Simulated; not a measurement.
**Mg3Mn under changes of volume**

One of the cells (23.538 Å³/atom); the others are scaled copies at fixed shape and fractional positions:

```xyz
8
Lattice="4.7329 0.0000 0.0000 0.0000 4.7252 0.0000 -2.0767 0.0000 8.4199" Properties=species:S:1:pos:R:3 pbc="T T T"
Mn    1.3123    1.1813    1.6398
Mn    1.3439    3.5439    6.7801
Mg    1.5576    1.1813    8.3729
Mg    1.0987    3.5439    0.0469
Mg    1.2751    1.1813    5.2114
Mg    1.3811    3.5439    3.2084
Mg    3.7014    1.1813    3.0810
Mg   -1.0452    3.5439    5.3389
```

The cell comes from a database or a generator and needn't be the stable form of this composition.

* Program: an electronic-structure code
* Functional: PBE
* Potentials or basis: built-in PAW
* Cutoff: 420 eV (not typed: the program's choice for these potentials)
* k mesh: 6 × 6 × 3
* Occupations: fermi-dirac, width 0.05 eV
* Spin: collinear spin, ferromagnetic start
* Starting moments: [4.0, 4.0, 0.0, 0.0, 0.0, 0.0, 0.0, 0.0] μB

| volume (Å³/atom) | energy over the lowest point (meV/atom) | pressure (GPa) | moment (μB per cell) | largest force (eV/Å) |
| --- | --- | --- | --- | --- |
| 22.125 | ? | ? | ? | ? |
| 22.596 | 1.88 | 1.0 | 7.11 | 0.123 |
| 23.067 | 0.00 | 0.3 | 7.21 | 0.116 |
| 23.538 | 0.23 | -0.4 | 7.30 | 0.109 |
| 24.008 | 2.35 | -1.0 | 7.40 | 0.102 |
| 24.479 | 6.18 | -1.6 | 7.49 | 0.095 |
| 24.950 | 11.55 | -2.1 | 7.59 | 0.090 |

Q: What does the run at 22.125 Å³/atom give?

A: Energy over the lowest point 6.10 meV/atom; pressure 1.9 GPa; moment 7.02 μB per cell; largest force 0.131 eV/Å.

Worked out: A Birch-Murnaghan fit of order 3 (a polynomial in V^(-2/3)) to the other rows has its minimum at 23.25 Å³/atom with B0 = V·E''(V) = 34 GPa and B' = 4.2 at fixed shape and positions, which overstates the stiffness. It gives 6.10 meV/atom at 22.125 Å³/atom, against the run's 6.10, and -dE/dV = 1.9 GPa, against 1.9. A straight line through the other rows of the moment, of slope 0.203 μB per Å³/atom, extrapolates to 7.02 μB, against the run's 7.02.

Energies are extrapolated to zero smearing.

Time and hardware: 7 timed runs behind this (PBE single point; inputs of 8 atoms) took 13 to 19 s of wall time each (median 14 s), on 4 threads of Arm Neoverse V2. Launch command: `dft run input.yaml --threads 4 --pin off --max-ram 10240MiB --backend cpu --events-out ev --progress --plain --runs-dir out`. The hosts were shared, and the program was a development build.
